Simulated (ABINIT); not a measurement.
# Sn4P3 (R-3m) in ABINIT: reference runs

Reference runs on Sn4P3: the cell as given.

All numbers are computed with ABINIT 10.8.3 (patched build); they aren't measurements. Logs are shortened: lines on timing, memory, paths and dates and some standing lists are left out, and cuts for length are marked. The log counts tension as positive stress, the text compression.

## 1. Starting point

Symmetry: R-3m, No. 166, trigonal system. Conventional cell: a = 3.984 Å, b = 3.984 Å, c = 35.679 Å, α = 90.00°, β = 90.00°, γ = 120.00°. Sn (site symmetry 3m) is surrounded by 3 P at 2.66 Å. Around Sn (site symmetry 3m) lie 6 P at 2.77 to 2.97 Å. Around P (site symmetry 3m) lie 6 Sn at 2.66 to 2.97 Å. Around P (site symmetry -3m) lie 6 Sn at 2.77 Å.

The cell is a database's computed one.

## 2. Single point, PBE

File run.abi:

```
pp_dirpath "./"
pseudos "Sn.GGA_PBE-JTH.xml, P.GGA_PBE-JTH.xml"

structure "poscar:POSCAR"
natom 7

ecut 22.0
pawecutdg 44.0
pawxcdev 0

kptopt 1
ngkpt 8 8 8
nshiftk 1
shiftk 0.0 0.0 0.0

ixc 11

nband 43
occopt 3
tsmear 0.05 eV

nstep 100
tolvrs 1.0e-9

iomode 3
prtwf 0
prtden 0
prteig 0
prtebands 0
enunit 2
```

File POSCAR:

```
Sn4P3
1.0
    1.9918564769      1.1499988731     11.8929404635
   -1.9918564769      1.1499988731     11.8929404635
    0.0000000000     -2.2999977463     11.8929404635
Sn P
4 3
Direct
    0.1333944100      0.1333944100      0.1333944100  Sn
    0.8666055900      0.8666055900      0.8666055900  Sn
    0.2898662400      0.2898662400      0.2898662400  Sn
    0.7101337600      0.7101337600      0.7101337600  Sn
    0.4292584600      0.4292584600      0.4292584600  P
    0.5707415400      0.5707415400      0.5707415400  P
    0.0000000000      0.0000000000      0.0000000000  P
```

Potentials or basis: JTH PAW PBE v2.0.

Run with:

```sh
$ mpirun --bind-to none -np 4 abinit run.abi > log 2>&1
```

run.abo:

```text
.Version 10.8.3 of ABINIT
 Symmetries : space group R-3 m (#166); Bravais hR (rhombohedral)
================================================================================
 Values of the parameters that define the memory need of the present run
     intxc =       0    ionmov =       0      iscf =      17    lmnmax =      18
     lnmax =       6     mgfft =     100  mpssoang =       3    mqgrid =    3001
     natom =       7  nloc_mem =       2    nspden =       1   nspinor =       1
    nsppol =       1      nsym =      12    n1xccc =       1    ntypat =       2
    occopt =       3   xclevel =       2
       mpw =        5466          nfft =     1000000          nkpt =          65
Pmy_natom=         2
 PAW method is used; the additional fine FFT grid is defined by:
   mgfftf=       144    nfftf =   2985984
================================================================================
================================================================================

--------------------------------------------------------------------------------
------------- Echo of variables that govern the present computation ------------
--------------------------------------------------------------------------------
 -outvars: echo values of preprocessed input variables --------
            acell      1.0000000000E+00  1.0000000000E+00  1.0000000000E+00 Bohr
              amu      1.18710000E+02  3.09737620E+01
             ecut      2.20000000E+01 Hartree
           enunit           2
                       outvar_i_n : Printing only first  50 k-points.
              ixc          11
                       outvar_i_n : Printing only first  50 k-points.
         kptrlatt        8    0    0      0    8    0      0    0    8
          kptrlen      6.02250116E+01
            natom           7
            nband          43
            ngfft         100     100     100
          ngfftdg         144     144     144
             nkpt          65
            nstep         100
             nsym          12
           ntypat           2
                       prtocc : prtvol=0, do not print more k-points.
           occopt           3
        pawecutdg      4.40000000E+01 Hartree
         pawxcdev           0
           prtden           0
        prtebands           0
           prteig           0
            prtwf           0
            rprim      3.7640632235E+00  2.1731829153E+00  2.2474400308E+01
                      -3.7640632235E+00  2.1731829153E+00  2.2474400308E+01
                       0.0000000000E+00 -4.3463658307E+00  2.2474400308E+01
          spgroup         166
           tolvrs      1.00000000E-09
           tsmear      1.83746611E-03 Hartree
            typat      1  1  1  1  2  2  2
           useylm           1
                       outvars : Printing only first  50 k-points.
           xangst     -7.1778586449E-17 -1.3339430952E-11  4.7593553289E+00
                      -3.2561332277E-16 -8.6660634337E-11  3.0919466062E+01
                      -2.1160971179E-17 -2.8986733214E-11  1.0342085804E+01
                      -6.8617179350E-17 -7.1013610566E-11  2.5336735586E+01
                       1.5672689429E-16 -4.2925936547E-11  1.5315435925E+01
                       3.2020758285E-16 -5.7074299906E-11  2.0363385466E+01
                       0.0000000000E+00  0.0000000000E+00  0.0000000000E+00
            xcart     -1.3564187009E-16 -2.5207871175E-11  8.9938781075E+00
                      -6.1532000298E-16 -1.6376486479E-10  5.8429322816E+01
                      -3.9988440087E-17 -5.4776987059E-11  1.9543709740E+01
                      -1.2966767650E-16 -1.3419627518E-10  4.7879491183E+01
                       2.9617090676E-16 -8.1118263773E-11  2.8941979397E+01
                       6.0510463502E-16 -1.0785479565E-10  3.8481221527E+01
                       0.0000000000E+00  0.0000000000E+00  0.0000000000E+00
             xred      1.3339441000E-01  1.3339441000E-01  1.3339441000E-01
                       8.6660559000E-01  8.6660559000E-01  8.6660559000E-01
                       2.8986624000E-01  2.8986624000E-01  2.8986624000E-01
                       7.1013376000E-01  7.1013376000E-01  7.1013376000E-01
                       4.2925846000E-01  4.2925846000E-01  4.2925846000E-01
                       5.7074154000E-01  5.7074154000E-01  5.7074154000E-01
                       0.0000000000E+00  0.0000000000E+00  0.0000000000E+00
            znucl       50.00000   15.00000

================================================================================

 chkinp: Checking input parameters for consistency.

================================================================================
== DATASET  1 ==================================================================

--- !DatasetInfo
iteration_state: {dtset: 1, }
dimensions: {natom: 7, nkpt: 65, mband: 43, nsppol: 1, nspinor: 1, nspden: 1, mpw: 5466, }
cutoff_energies: {ecut:  22.0, pawecutdg:  44.0, }
electrons: {nelect:   7.10000000E+01, charge:   0.00000000E+00, occopt:   3.00000000E+00, tsmear:   1.83746611E-03, }
meta: {optdriver: 0, ionmov: 0, optcell: 0, iscf: 17, paral_kgb: 0, }
...

 Exchange-correlation functional for the present dataset will be:
  GGA: Perdew-Burke-Ernzerhof functional - ixc=11
  J.P.Perdew, K.Burke, M.Ernzerhof, PRL 77, 3865 (1996)

[... 126 lines left out ...]
       0.710133760000      0.710133760000      0.710133760000
       0.429258460000      0.429258460000      0.429258460000
       0.570741540000      0.570741540000      0.570741540000
       0.000000000000      0.000000000000      0.000000000000
 rms dE/dt=  2.6362E-02; max dE/dt=  4.0217E-02; dE/dt below (all hartree)
    1      -0.027628408088     -0.027628408088     -0.027628408088
    2       0.027628408088      0.027628408088      0.027628408088
    3       0.007185453263      0.007185453263      0.007185453263
    4      -0.007185453263     -0.007185453263     -0.007185453263
    5       0.040217458617      0.040217458617      0.040217458617
    6      -0.040217458617     -0.040217458617     -0.040217458617
    7       0.000000000000      0.000000000000      0.000000000000

 cartesian coordinates (angstrom) at end:
    1     -0.00000000000000    -0.00000000001334     4.75935532888113
    2     -0.00000000000000    -0.00000000008666    30.91946606161888
    3     -0.00000000000000    -0.00000000002899    10.34208580409581
    4     -0.00000000000000    -0.00000000007101    25.33673558640419
    5      0.00000000000000    -0.00000000004293    15.31543592470109
    6      0.00000000000000    -0.00000000005707    20.36338546579891
    7      0.00000000000000     0.00000000000000     0.00000000000000

 cartesian forces (hartree/bohr) at end:
    1      0.00000000000000     0.00000000000000     0.00122932793354
    2     -0.00000000000000    -0.00000000000000    -0.00122932793354
    3     -0.00000000000000    -0.00000000000000    -0.00031971724114
    4      0.00000000000000    -0.00000000000000     0.00031971724114
    5      0.00000000000000     0.00000000000000    -0.00178947860973
    6     -0.00000000000000    -0.00000000000000     0.00178947860973
    7     -0.00000000000000    -0.00000000000000    -0.00000000000000
 frms,max,avg= 6.7722824E-04 1.7894786E-03   0.000E+00  0.000E+00  0.000E+00 h/b

 cartesian forces (eV/Angstrom) at end:
    1      0.00000000000000     0.00000000000000     0.06321458399167
    2     -0.00000000000000    -0.00000000000000    -0.06321458399167
    3     -0.00000000000000    -0.00000000000000    -0.01644052155820
    4      0.00000000000000    -0.00000000000000     0.01644052155820
    5      0.00000000000000     0.00000000000000    -0.09201868987936
    6     -0.00000000000000    -0.00000000000000     0.09201868987936
    7     -0.00000000000000    -0.00000000000000    -0.00000000000000
 frms,max,avg= 3.4824476E-02 9.2018690E-02   0.000E+00  0.000E+00  0.000E+00 e/A
 length scales=  1.000000000000  1.000000000000  1.000000000000 bohr
              =  0.529177210544  0.529177210544  0.529177210544 angstroms
 Fermi (or HOMO) energy (hartree) =   0.24924   Average Vxc (hartree)=  -0.37355
 Eigenvalues (hartree) for nkpt=  65  k points:
 kpt#   1, nband= 43, wtk=  0.00195, kpt=  0.0000  0.0000  0.0000 (reduced coord)
  -0.54002   -0.54002   -0.53895   -0.53895   -0.53861   -0.53860   -0.53854   -0.53854
  -0.53846   -0.53846   -0.53836   -0.53836   -0.53806   -0.53764   -0.53764   -0.53650
  -0.53650   -0.53642   -0.53553   -0.53553   -0.21894   -0.19406   -0.18248   -0.04249
  -0.03689    0.10699    0.10813    0.20116    0.20116    0.20392    0.20392    0.20761
   0.20761    0.25062    0.25441    0.27793    0.30187    0.30187    0.34115    0.35342
   0.35351    0.36105    0.36182
      occupation numbers for kpt#   1
   2.00000    2.00000    2.00000    2.00000    2.00000    2.00000    2.00000    2.00000
   2.00000    2.00000    2.00000    2.00000    2.00000    2.00000    2.00000    2.00000
   2.00000    2.00000    2.00000    2.00000    2.00000    2.00000    2.00000    2.00000
   2.00000    2.00000    2.00000    2.00000    2.00000    2.00000    2.00000    2.00000
   2.00000    0.64142    0.11310    0.00000    0.00000    0.00000    0.00000    0.00000
   0.00000    0.00000    0.00000
 prteigrs : prtvol=0 or 1, do not print more k-points.

 Fermi (or HOMO) energy (eV) =   6.78223   Average Vxc (eV)= -10.16491
 Eigenvalues (   eV  ) for nkpt=  65  k points:
 kpt#   1, nband= 43, wtk=  0.00195, kpt=  0.0000  0.0000  0.0000 (reduced coord)
 -14.69461  -14.69461  -14.66554  -14.66554  -14.65625  -14.65594  -14.65435  -14.65435
 -14.65220  -14.65220  -14.64950  -14.64950  -14.64130  -14.62999  -14.62999  -14.59878
 -14.59878  -14.59673  -14.57243  -14.57243   -5.95763   -5.28069   -4.96546   -1.15610
  -1.00373    2.91144    2.94224    5.47388    5.47388    5.54900    5.54900    5.64942
   5.64942    6.81976    6.92295    7.56290    8.21435    8.21435    9.28317    9.61717
   9.61947    9.82467    9.84572
 prteigrs : prtvol=0 or 1, do not print more k-points.

--- !EnergyTerms
iteration_state     : {dtset: 1, }
comment             : Components of total free energy in Hartree
kinetic             :  5.43415703362247E+01
hartree             :  1.04400238350117E+02
xc                  : -3.42404823918269E+01
Ewald energy        : -2.11756013022898E+02
psp_core            :  6.70823153315205E+00
local_psp           : -2.86616140979422E+02
PAW spherical_terms :  6.82980479430398E+01
internal            : -2.98864548231612E+02
'-kT*entropy'       : -7.28019913682844E-04
total_energy        : -2.98865276251526E+02
total_energy_eV     : -8.13253846759209E+03
...

--- !EnergyTermsDC
iteration_state     : {dtset: 1, }
comment             : '"Double-counting" decomposition of free energy'
band_energy         : -1.97023909452989E+01
Ewald energy        : -2.11756013022898E+02
psp_core            :  6.70823153315205E+00
xc_dc               : -1.13186872608582E+02
PAW spherical_terms :  3.90724976820846E+01
internal            : -2.98864547361542E+02
'-kT*entropy'       : -7.28019913682844E-04
total_energy_dc     : -2.98865275381456E+02
total_energy_dc_eV  : -8.13253844391628E+03
...

--- !EnergyTermsWithPAWCore
iteration_state     : {dtset: 1, }
comment             : 'Components of total free energy, including PAW core contributions'
Total energy        : -2.57356621555116E+04
Total energy DC     : -2.57356621546416E+04
Total energy (eV)   : -7.00303043209703E+05
Total energy DC (eV): -7.00303043186027E+05
...

 Cartesian components of stress tensor (hartree/bohr^3)
  sigma(1 1)= -5.84436889E-05  sigma(3 2)=  1.68796682E-14
  sigma(2 2)= -5.84436890E-05  sigma(3 1)=  0.00000000E+00
  sigma(3 3)= -4.13598009E-05  sigma(2 1)=  0.00000000E+00

-Cartesian components of stress tensor (GPa)         [Pressure=  1.5519E+00 GPa]
- sigma(1 1)= -1.71947269E+00  sigma(3 2)=  4.96616985E-10
- sigma(2 2)= -1.71947270E+00  sigma(3 1)=  0.00000000E+00
- sigma(3 3)= -1.21684735E+00  sigma(2 1)=  0.00000000E+00

== END DATASET(S) ==============================================================
================================================================================

 -outvars: echo values of variables after computation  --------
            acell      1.0000000000E+00  1.0000000000E+00  1.0000000000E+00 Bohr
           etotal     -2.9886527538E+02
            fcart      5.1402932959E-19  8.8222909814E-19  1.2293279335E-03
                      -2.1581753753E-19 -4.7817144744E-19 -1.2293279335E-03
                      -1.0088692610E-19 -6.9465521037E-20 -3.1971724114E-04
                       4.6654339626E-20 -1.4243771041E-19  3.1971724114E-04
                       1.9697092351E-20  3.3769591332E-19 -1.7894786097E-03
                      -1.8234989607E-19 -4.6579885949E-19  1.7894786097E-03
                      -8.1326401862E-20 -6.4051473084E-20 -0.0000000000E+00
            rprim      3.7640632235E+00  2.1731829153E+00  2.2474400308E+01
                      -3.7640632235E+00  2.1731829153E+00  2.2474400308E+01
                       0.0000000000E+00 -4.3463658307E+00  2.2474400308E+01
           strten     -5.8443688941E-05 -5.8443689025E-05 -4.1359800904E-05
                       1.6879668237E-14  0.0000000000E+00  0.0000000000E+00
           xangst     -7.1778586449E-17 -1.3339430952E-11  4.7593553289E+00
                      -3.2561332277E-16 -8.6660634337E-11  3.0919466062E+01
                      -2.1160971179E-17 -2.8986733214E-11  1.0342085804E+01
                      -6.8617179350E-17 -7.1013610566E-11  2.5336735586E+01
                       1.5672689429E-16 -4.2925936547E-11  1.5315435925E+01
                       3.2020758285E-16 -5.7074299906E-11  2.0363385466E+01
                       0.0000000000E+00  0.0000000000E+00  0.0000000000E+00
             xred      1.3339441000E-01  1.3339441000E-01  1.3339441000E-01
                       8.6660559000E-01  8.6660559000E-01  8.6660559000E-01
                       2.8986624000E-01  2.8986624000E-01  2.8986624000E-01
                       7.1013376000E-01  7.1013376000E-01  7.1013376000E-01
                       4.2925846000E-01  4.2925846000E-01  4.2925846000E-01
                       5.7074154000E-01  5.7074154000E-01  5.7074154000E-01
                       0.0000000000E+00  0.0000000000E+00  0.0000000000E+00
 Calculation completed.
```

Wall time 9 min (4 MPI ranks of AMD EPYC 9R45 (Zen 5), shared host); peak memory 4.5 GiB.

Results:

```
Free energy                                           : -8132.5384 eV
Pressure                                              : 1.6 GPa
Largest force                                         : 0.092 eV/Å
Band gap on the k mesh                                : none (metal or under the smearing width)
Valence electrons inside the program's atomic spheres : Sn 11.91, 11.85; P 1.55
```

Forces on the atoms (eV/Å):
```
Sn   0.000  0.000  0.063
Sn   0.000  0.000 -0.063
Sn   0.000  0.000 -0.016
Sn   0.000  0.000  0.016
P    0.000  0.000 -0.092
P    0.000  0.000  0.092
P    0.000  0.000  0.000
```

Levels at points of the mesh, in eV from the Fermi level:
| k point | band 31 | band 32 | band 33 | band 34 | band 35 | band 36 | band 37 | band 38 | band 39 | band 40 |
| --- | --- | --- | --- | --- | --- | --- | --- | --- | --- | --- |
| (0.00, 0.00, 0.00) | -1.23 | -1.13 | -1.13 | 0.04 | 0.14 | 0.78 | 1.43 | 1.43 | 2.50 | 2.83 |
| (0.50, 0.00, 0.00) | -3.10 | -2.82 | -2.24 | -2.21 | -1.85 | 0.36 | 0.38 | 1.16 | 1.89 | 2.44 |
| (0.50, 0.50, 0.00) | -3.08 | -2.48 | -2.14 | -1.94 | -1.01 | -0.78 | 0.17 | 1.83 | 1.96 | 2.29 |
| (0.50, 0.50, 0.50) | -1.24 | -1.14 | -1.14 | -1.13 | 0.61 | 0.84 | 1.65 | 1.65 | 2.07 | 2.07 |
